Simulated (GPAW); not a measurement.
# HfZrC2 (P4/mmm) in GPAW: equation of state

Aim: energy against volume of HfZrC2 in PBE, for its equilibrium volume and stiffness.

All numbers are computed with GPAW 26.7.0; they aren't measurements. Logs are shortened: lines on timing, memory, paths and dates and some standing lists are left out, and cuts for length are marked. The log counts tension as positive stress, the text compression.

**1. The structure**

Symmetry: P4/mmm, No. 123, tetragonal system. Conventional cell: a = 3.306 Å, b = 3.306 Å, c = 4.668 Å, α = 90.00°, β = 90.00°, γ = 90.00°. Around Hf (site symmetry 4/mmm) lie 6 C at 2.33 to 2.34 Å. Zr (site symmetry 4/mmm) has 6 C at 2.33 to 2.34 Å as nearest neighbours. Around C (site symmetry 4/mmm) lie 2 Zr at 2.33 Å and 4 Hf at 2.34 Å. C (site symmetry 4/mmm) has 2 Hf at 2.33 Å and 4 Zr at 2.34 Å as nearest neighbours.

The cell comes from a database or a generator and needn't be the stable form of this composition.

**2. Equation of state, PBE**

Input file run.py:

```python
from ase.eos import EquationOfState
from ase.io import Trajectory, read
from ase.units import GPa
from gpaw import GPAW, PW

atoms = read('HfZrC2.xyz')

traj = Trajectory('eos.traj', 'w')
volumes, energies = [], []
for x in [0.94, 0.96, 0.98, 1.0, 1.02, 1.04, 1.06]:
    a = atoms.copy()
    a.set_cell(atoms.cell * x**(1 / 3), scale_atoms=True)
    calc = GPAW(mode=PW(800),
                xc='PBE',
                kpts={'size': (8, 8, 6), 'gamma': True},
                occupations={'name': 'fermi-dirac', 'width': 0.05},
                nbands=31,
                convergence={'density': 1e-05, 'energy': 1e-05},
                maxiter=150,
                txt=f'eos-{x:.2f}.txt')
    a.calc = calc
    energies.append(a.get_potential_energy(force_consistent=True))
    volumes.append(a.get_volume())
    p = -a.get_stress()[:3].mean() / GPa
    calc.write(f'eos-{x:.2f}.gpw')
    traj.write(a)
    print(f'{x:.2f} {volumes[-1]:10.4f} A^3 {energies[-1]:14.6f} eV {p:9.3f} GPa', flush=True)

v0, e0, B = EquationOfState(volumes, energies, eos='birchmurnaghan').fit()
print(f'V0 = {v0:.4f} A^3, E0 = {e0:.6f} eV, B0 = {B / GPa:.2f} GPa')
```

Input file HfZrC2.xyz:

```xyz
4
Lattice="3.3062983200 0.0000000000 0.0000000000 0.0000000000 3.3062983200 0.0000000000 0.0000000000 0.0000000000 4.6678928000" Properties=species:S:1:pos:R:3 pbc="T T T"
Hf     0.0000000000      0.0000000000      0.0000000000
Zr     1.6531491600      1.6531491600      2.3339464000
C      1.6531491600      1.6531491600      0.0000000000
C      0.0000000000      0.0000000000      2.3339464000
```

Potentials or basis: GPAW PAW data sets (gpaw-data 1.2.1), pw.

The run is started by

```sh
> OMP_NUM_THREADS=1 python run.py
```

The log of the run:

```text
__  _  _
 | _ |_)|_||  |
 |__||  | ||/\| - 26.7.0

Input parameters:
  mode=PW(ecut=800.0),
  convergence={'density': 1e-05, 'energy': 1e-05},
  kpts=MonkhorstPack(size=(8, 8, 6), gamma=True),
  maxiter=150,
  nbands=31,
  occupations=Occupations(name='fermi-dirac', width=0.05),
  xc=XC(name='PBE')

Diagonalizing LCAO Hamiltonian
Converting LCAO to pw mode
   .-------.
  /|       |
 * |       |
 | |       |
 | |  Zr   |
 C |       |
 | .-------.
 |/   C   /
 Hf------*

Atoms  # Å, Bohr magnetons
|   | symbol |        x |        y |        z |    initial magnetic moments |
|---|--------|----------|----------|----------|-----------------------------|
| 0 |     Hf | 0.000000 | 0.000000 | 0.000000 | ( 0.0000,  0.0000,  0.0000) |
| 1 |     Zr | 1.619402 | 1.619402 | 2.286301 | ( 0.0000,  0.0000,  0.0000) |
| 2 |      C | 1.619402 | 1.619402 | 0.000000 | ( 0.0000,  0.0000,  0.0000) |
| 3 |      C | 0.000000 | 0.000000 | 2.286301 | ( 0.0000,  0.0000,  0.0000) |

Unit cell  # Å
| periodic |        x |        y |        z |  lengths |    angles |
|----------|----------|----------|----------|----------|-----------|
|      yes | 3.238804 | 0.000000 | 0.000000 | 3.238804 | 90.000000 |
|      yes | 0.000000 | 3.238804 | 0.000000 | 3.238804 | 90.000000 |
|      yes | 0.000000 | 0.000000 | 4.572603 | 4.572603 | 90.000000 |

Number of symmetries: 16
Symmetry operations  # r_c * U_cc + t_c -> r_c
|    | kind |            matrix            |
|----|------|------------------------------|
|  0 |  E   |  1, 0, 0,  0, 1, 0,  0, 0, 1 |
|  1 |  σ   |  1, 0, 0,  0, 1, 0,  0, 0,-1 |
|  2 |  σ   |  1, 0, 0,  0,-1, 0,  0, 0, 1 |
|  3 |  C2  |  1, 0, 0,  0,-1, 0,  0, 0,-1 |
|  4 |  σ   |  0, 1, 0,  1, 0, 0,  0, 0, 1 |
|  5 |  C2  |  0, 1, 0,  1, 0, 0,  0, 0,-1 |
|  6 |  C4  |  0, 1, 0, -1, 0, 0,  0, 0, 1 |
|  7 |  S4  |  0, 1, 0, -1, 0, 0,  0, 0,-1 |
|  8 |  C4  |  0,-1, 0,  1, 0, 0,  0, 0, 1 |
|  9 |  S4  |  0,-1, 0,  1, 0, 0,  0, 0,-1 |
| 10 |  σ   |  0,-1, 0, -1, 0, 0,  0, 0, 1 |
| 11 |  C2  |  0,-1, 0, -1, 0, 0,  0, 0,-1 |
| 12 |  σ   | -1, 0, 0,  0, 1, 0,  0, 0, 1 |
| 13 |  C2  | -1, 0, 0,  0, 1, 0,  0, 0,-1 |
| 14 |  C2  | -1, 0, 0,  0,-1, 0,  0, 0, 1 |
| 15 |  i   | -1, 0, 0,  0,-1, 0,  0, 0,-1 |

BZ-sampling:
  Number of BZ points: 384
  Number of IBZ points: 60

  Monkhorst-Pack size: [8, 8, 6]
  Monkhorst-Pack shift: [0.0625, 0.0625, 0.08333333333333333]

K-points  # in reciprocal-cell coordinates
|     |                                coordinates |     weight |
|-----|--------------------------------------------|------------|
|   0 | (  0.00000000,   0.00000000,   0.00000000) | 0.00260417 |
|   1 | (  0.00000000,   0.00000000,   0.16666667) | 0.00520833 |
|   2 | (  0.00000000,   0.00000000,   0.33333333) | 0.00520833 |
|   3 | (  0.00000000,   0.00000000,   0.50000000) | 0.00260417 |
|   4 | (  0.12500000,   0.00000000,   0.00000000) | 0.01041667 |
|   5 | (  0.12500000,   0.00000000,   0.16666667) | 0.02083333 |
|   6 | (  0.12500000,   0.00000000,   0.33333333) | 0.02083333 |
|   7 | (  0.12500000,   0.00000000,   0.50000000) | 0.01041667 |
|   8 | (  0.12500000,   0.12500000,   0.00000000) | 0.01041667 |
|   9 | (  0.12500000,   0.12500000,   0.16666667) | 0.02083333 |
| ... |                                            |            |
|  59 | (  0.50000000,   0.50000000,   0.50000000) | 0.00260417 |

Plane wave coefficients: 2493
Cutoff: 800.0 eV

Spin-components: 1 (collinear spins)
Bands:           31
Projectors:      22
Spin-degeneracy: 2
Datatype:        complex128

Parallelization:
  kpt:    1
  domain: 1
  band:   1

Density:
  Valence electrons: 32.0
  Components: 1
  Grid points: [24 24 30]
  Charge: 0.0  # |e|

Potential:
  Grid points: [24 24 30]

species:
  Hf:
    name:    Hafnium
    Z:       72.0
    valence: 12
    core:    60
    charge:  0.0  # [|e|]
    compensation charges:
      type: gauss
      rc: 0.41  # [Å]
      lmax: 2
    cutoffs:
      filter: 2.36  # [Å]
      core: 4.02  # [Å]
    projectors
    | kind |    occ | energy [eV] | rcut [Å] |
    |------|--------|-------------|----------|
    |   5s |  2.000 |     -66.831 |    1.397 |
    |   6s |  2.000 |      -5.097 |    1.397 |
    |   5p |  6.000 |     -35.599 |    1.307 |
    |   6p |  0.000 |      -1.401 |    1.307 |
    |   5d |  2.000 |      -2.699 |    1.334 |
    |    d |        |      24.513 |    1.334 |

    Using partial waves for Hf as LCAO basis

  Zr:
    name:    Zirconium
    Z:       40.0
    valence: 12
    core:    28
    charge:  0.0  # [|e|]
    compensation charges:
      type: gauss
      rc: 0.40  # [Å]
      lmax: 2
    cutoffs:
      filter: 2.39  # [Å]
      core: 1.59  # [Å]
    projectors
    | kind |    occ | energy [eV] | rcut [Å] |
    |------|--------|-------------|----------|
    |   4s |  2.000 |     -54.478 |    1.323 |
    |   5s |  2.000 |      -4.438 |    1.323 |
    |   4p |  6.000 |     -32.467 |    1.334 |
    |   5p |  0.000 |      -1.470 |    1.334 |
    |   4d |  2.000 |      -3.600 |    1.244 |
    |    d |        |      23.611 |    1.244 |

    Using partial waves for Zr as LCAO basis

  C:
    name:    Carbon
    Z:       6.0
    valence: 4
    core:    2
    charge:  0.0  # [|e|]
    compensation charges:
      type: gauss
      rc: 0.20  # [Å]
      lmax: 2
    cutoffs:
      filter: 1.14  # [Å]
      core: 1.14  # [Å]
    projectors
    | kind |    occ | energy [eV] | rcut [Å] |
    |------|--------|-------------|----------|
    |   2s |  2.000 |     -13.751 |    0.635 |
    |   2p |  2.000 |      -5.284 |    0.635 |
    |    s |        |      13.461 |    0.635 |
    |    p |        |      21.927 |    0.635 |
    |    d |        |       0.000 |    0.635 |

    Using partial waves for C as LCAO basis

Reference energy: -509834.942742  # eV

eigensolver:
  PPCG
  Converge bands: occupied
  niter=2

density mixing:
  MSR1-Mixer
  Pratt-step length: 0.05
  Maximum mixing coefficient: 0.75
  Old densities: 10
  SVD Regularization: 0.005
  Good broyden scale: 1.0
  Trust region scale: 1.0
  Backstep threshold: 4.0
  History deletion threshold: 6.0
  Fourier metric: weight=20.0, sigma=0.015

occupation numbers:
  Fermi-Dirac:
    width: 0.0500  # eV

poisson solver:
  ecut: 6400.0  # eV

xc functional:
  name: PBE with 2 nearest neighbor stencil

convergence criteria:
- Maximum integral of absolute [dens]ity change: 1e-05 electrons / valence electron
- Maximum [total energy] change in last 3 cyles: 1e-05 eV / valence electron
- Maximum integral of absolute [eigenst]ate change: 4e-08 eV^2 / valence electron
maximum number of iterations: 150

SCF iterations
|iter     | |      energy | eigst |  dens |
|---------|-|-------------|-------|-------|
|iter:   1| |  -40.523850 | +0.03 |       |
|iter:   2| |  -39.361933 | -1.61 | -0.81 |
|iter:   3| |  -36.769558 | -1.01 | -0.88 |
|iter:   4| |  -36.795648 | -2.99 | -1.62 |
|iter:   5| |  -36.818586 | -3.05 | -1.84 |
|iter:   6| |  -36.814227 | -3.40 | -2.38 |
|iter:   7| |  -36.814157 | -5.11 | -3.16 |
|iter:   8| |  -36.814150c| -5.92 | -3.64 |
|iter:   9| |  -36.814150c| -6.99 | -3.98 |
|iter:  10| |  -36.814150c| -7.71c| -4.37 |
|iter:  11| |  -36.814150c| -9.12c| -5.58c|

Converged in 11 steps
Energy contributions relative to reference atoms: (reference = -509834.942742)

Energy contributions:
  Kinetic:          53.480457
  Coulomb:         -52.545745
  Zero:             -0.025857
  External:          0.000000
  Xc:              -37.720944
  Entropy:          -0.004122
  Spinorbit:         0.000000
  ----------------------------
  Free energy:     -36.816211
  Extrapolated:    -36.814150

dipole moment: (-18.162701, -18.162701, -25.640035)  # |e|*Ang

Fermi level: 11.527
Eigenvalues  # (at kpt = [0.000, 0.000, 0.000])
| band index |      eig [eV] | occ [0-2] |
|------------|---------------|-----------|
|          0 |       -49.110 |     2.000 |
|        ... |               |           |
|          4 |       -17.941 |     2.000 |
|          5 |       -14.423 |     2.000 |
|          6 |       -14.157 |     2.000 |
|          7 |       -14.157 |     2.000 |
|          8 |        -0.536 |     2.000 |
|          9 |         1.009 |     2.000 |
[... 8 lines left out ...]
|         18 |        12.775 |     0.000 |
|         19 |        12.810 |     0.000 |
|        ... |               |           |
|         30 |        30.531 |     0.000 |

No gap
No difference between direct/indirect transitions

Stress tensor  # eV/Ang^3
|         x |         y |         z |
|-----------|-----------|-----------|
| -0.107879 |  0.000000 |  0.000000 |
|  0.000000 | -0.107879 |  0.000000 |
|  0.000000 |  0.000000 | -0.110757 |

# Writing to eos-0.94.gpw (mode='')
```

Run time: 13 min. Hardware: 1 thread of Arm Neoverse V1, shared host; peak memory 0.53 GiB.

What came out:

```yaml
Equilibrium_volume: 12.82 Å³/atom
Bulk_modulus_at_fixed_shape_and_positions: 231 GPa
Pressure_derivative_of_the_bulk_modulus: 4.1
```

Energy against volume, from the lowest point:
```
volume (Å³/atom)  energy (meV/atom)
          11.991              42.90
          12.247              19.70
          12.502               5.69
          12.757               0.00
          13.012               1.81
          13.267              10.42
          13.522              25.18
```

Caveat: the cell was scaled at fixed shape and fractional positions, which overstates the stiffness of a crystal with free parameters, most of all of layers and chains. The run has no spin-orbit coupling, so splittings on Hf are missing.
